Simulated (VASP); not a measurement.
MgTl:

```xyz
2
Lattice="3.6935 0.0000 0.0000 0.0000 3.6935 0.0000 0.0000 0.0000 3.6935" Properties=species:S:1:pos:R:3 pbc="T T T"
Mg    0.0000    0.0000    0.0000
Tl    1.8467    1.8467    1.8467
```

| Property | Result |
| --- | --- |
| Program | VASP 6.6.1 |
| Task | relaxation of cell and atoms |
| Functional | PBE |
| Dispersion | D3(BJ) |
| Potentials or basis | VASP PAW PBE potentials, release 64 (Mg, Tl_d) |
| Cutoff | 600 eV |
| k mesh | 12 × 12 × 12 |
| Occupations | gaussian, width 0.1 eV |
| Spin | no spin polarisation |

At the start: pressure -2.1 GPa; volume 25.19 Å³/atom.

**Question.** Where does the relaxation end?

**Answer.** Over 5 steps the energy falls by 10.6 meV/atom and the volume is 23.68 Å³/atom (-6.0 %); space group Pm-3m (No. 221, to 0.05 Å).

The path:
```
step  energy change (eV)  largest force (eV/Å)  pressure (GPa)  volume (Å³)
   1              0.0000                0.0000           -2.10        50.39
   2             -0.0201                0.0000           -0.56        48.02
   3             -0.0213                0.0000            0.05        47.30
   4             -0.0213                0.0000           -0.04        47.36
   5             -0.0213                0.0000           -0.03        47.36
```

Final structure:
```
CELL_PARAMETERS angstrom
3.61811 0.00000 0.00000
0.00000 3.61811 0.00000
0.00000 0.00000 3.61811
ATOMIC_POSITIONS crystal
Mg 0.00000 0.00000 0.00000
Tl 0.50000 0.50000 0.50000
```

Caveat: pairwise dispersion overbinds metals, which lowers pressure and volume.

The PBE+D3(BJ) cell relaxation behind this (2 atoms in its input) took 52 s (wall time) on one MPI rank of AMD EPYC 9R45 (Zen 5). The command was `mpirun -np 1 vasp_std > vasp.out`. The host was shared with other jobs, which can slow a run.
